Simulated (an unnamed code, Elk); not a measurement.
Density of states of BaTe

```
CELL_PARAMETERS angstrom
0.00000 3.41000 3.41000
3.41000 0.00000 3.41000
3.41000 3.41000 0.00000
ATOMIC_POSITIONS crystal
Ba 0.00000 0.00000 0.00000
Te 0.50000 0.50000 0.50000
```

The cell is COD entry 1010423, as deposited and not checked against the literature; nothing was relaxed. It is an old determination, and later ones may differ.

Spin–orbit coupling is left out, though it moves levels of the heavy atoms by tenths of an eV or more.

Computed with Elk 11.2.3 with local patches, DFT, PBE, all-electron APW+lo, Dirac cores, scalar-relativistic bands.

Sampling and basis: a Γ-centred 8×8×8 k mesh, Fermi–Dirac smearing of 0.0544 eV, R·Kmax = 8 on the mean sphere radius, lmax = 10, no spin polarisation; local orbitals for empty d or f shells were added to the species files; the unnamed code's LAPW agrees with Elk's plain run of this crystal within 0.15 eV in the gap (where the two part, Elk's levels and gaps are left out).

(1) Which of the resolved shells contributes most in the top eV of the valence band?

(2) Tabulate the density of states.

Results:

(1) Te p, with 46 % of all states there; Ba d follows with 4 %.

(2) States per eV and cell, averaged over 0.6 eV, from -2.7 to 3.5 eV, with energies (bin centres) from the valence-band top; empty bins are left out. The partial columns, the largest 4 alone, are parts inside the muffin-tin spheres by angular momentum, or the part between the spheres (interstitial), summed over atoms of an element.
| E (eV) | total | interstitial | Te p | Ba d | Ba p |
| --- | --- | --- | --- | --- | --- |
| -2.5 | 0.12 | 0.07 | 0.04 | 0.00 | 0.00 |
| -1.9 | 1.80 | 0.99 | 0.68 | 0.05 | 0.03 |
| -1.3 | 3.05 | 1.50 | 1.29 | 0.14 | 0.08 |
| -0.8 | 4.63 | 2.14 | 2.10 | 0.20 | 0.15 |
| -0.2 | 0.77 | 0.34 | 0.38 | 0.02 | 0.02 |
| 1.6 | 0.09 | 0.07 | 0.00 | 0.02 | 0.00 |
| 2.1 | 0.51 | 0.35 | 0.02 | 0.11 | 0.00 |
| 2.7 | 1.10 | 0.73 | 0.05 | 0.25 | 0.00 |
| 3.3 | 1.59 | 1.03 | 0.08 | 0.37 | 0.01 |

Wall-clock times with 2 atoms in the input: unnamed code, 25 s on one thread (processor not recorded). The unnamed code was a development build.
